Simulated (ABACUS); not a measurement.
Ti3AlC:

```
Ti Al C
1.0
     4.16994    0.00000    0.00000
     0.00000    4.16994    0.00000
     0.00000    0.00000    4.16994
Ti Al C
3 1 1
Direct
  0.00000 0.50000 0.50000
  0.50000 0.00000 0.50000
  0.50000 0.50000 0.00000
  0.00000 0.00000 0.00000
  0.50000 0.50000 0.50000
```

The cell comes from a database or a generator and needn't be the stable form of this composition.

```yaml
Program: ABACUS 3.10.1
Task: single point
Functional: PBE
Potentials_or_basis: PseudoDojo NC SR 0.4.1 PBE standard
Cutoff: 1143 eV
Density_cutoff: 4572 eV
Basis: plane waves
k_mesh: 7 × 7 × 7
Occupations: fermi-dirac, width 0.05 eV
Spin: no spin polarisation
```

On this cell: pressure 1.0 GPa; largest force zero by symmetry; band gap on the k mesh none (metal or under the smearing width).

The same run follows on a disturbed copy (atoms moved at random, drawn with an rms of 0.05 Å):

```xyz
5
Lattice="4.1699 0.0000 0.0000 0.0000 4.1699 0.0000 0.0000 0.0000 4.1699" Properties=species:S:1:pos:R:3 pbc="T T T"
Ti    0.0037    2.0618    2.0660
Ti    2.0757   -0.0238    2.0545
Ti    2.0936    2.1332   -0.0183
Al    0.0513   -0.0284   -0.0461
C     2.0780    2.0997    2.1021
```

What changes?

The energy (extrapolated to zero smearing) moves by +12.1 meV/atom; pressure 1.3 GPa; largest force 0.984 eV/Å; band gap on the k mesh none (metal or under the smearing width).

Forces in eV/Å, atoms in the order of the input:
```
Ti  -0.176  0.235 -0.105
Ti   0.208  0.856  0.030
Ti  -0.001 -0.619  0.507
Al  -0.307  0.223  0.207
C    0.275 -0.696 -0.639
```

Stress tensor (GPa, compression positive):
```
 1.22 -0.11  0.02
-0.11  1.40  0.02
 0.02  0.02  1.31
```

Caveats: there are fewer bands than atomic start orbitals, so a level may be missed at k points of high symmetry.

Timing: of two timed runs behind this (PBE single point; inputs of 5 atoms), the shorter took 27 s of wall time and the longer 4.9 min, on 4 MPI ranks of Intel Xeon Platinum 8259CL (Skylake/Cascade Lake). Launch command: `OMP_NUM_THREADS=1 mpirun -np 4 abacus > log`. The hosts were shared with other jobs, which can slow a run.
